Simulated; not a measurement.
Space group Pm-3m (No. 221). a = 3.173 Å, b = 3.173 Å, c = 3.173 Å, α = 90.00°, β = 90.00°, γ = 90.00°
```tsv
atom	site	symmetry	x	y	z
Nb	1a	m-3m	0.0000	0.0000	0.0000
Ru	1b	m-3m	0.5000	0.5000	0.5000
```

Equation of state of this NbRu structure (not necessarily the ground state), with shape and atoms relaxed at each volume where symmetry leaves them free. It has no gap at any of these volumes. Theory: DFT PBE, scalar-relativistic, plane waves, PAW.

Plane waves to 420 eV, a k mesh through Γ of 14×14×14 on the computed 2-atom cell and Gaussian smearing (0.10 eV); no spin polarisation.

| V (Å³/atom) | E − E(largest V) (meV/atom) | P (GPa) |
| --- | --- | --- |
| 14.060 | 109.98 | 39.18 |
| 14.540 | 11.73 | 26.93 |
| 15.019 | -52.51 | 16.48 |
| 15.498 | -87.85 | 7.58 |
| 15.978 | -98.62 | 0.00 |
| 16.457 | -88.48 | -6.45 |
| 16.936 | -60.50 | -11.95 |
| 17.575 | 0.00 | -18.02 |

**Question.** Fit a third-order Birch–Murnaghan equation to E(V).

**Answer.** V0 = 15.97 Å³/atom, B0 = 233 GPa, B0' = 4.3.

Wall time of the runs with 2 atoms in the input, where recorded: PBE single point (7 runs), 3.6 to 5.1 s each; PBE cell relaxation, 22 s. They ran on one thread of Arm Neoverse V1. This isn't a like-for-like benchmark. The hosts were shared, so the times are rough. The program was a development build.
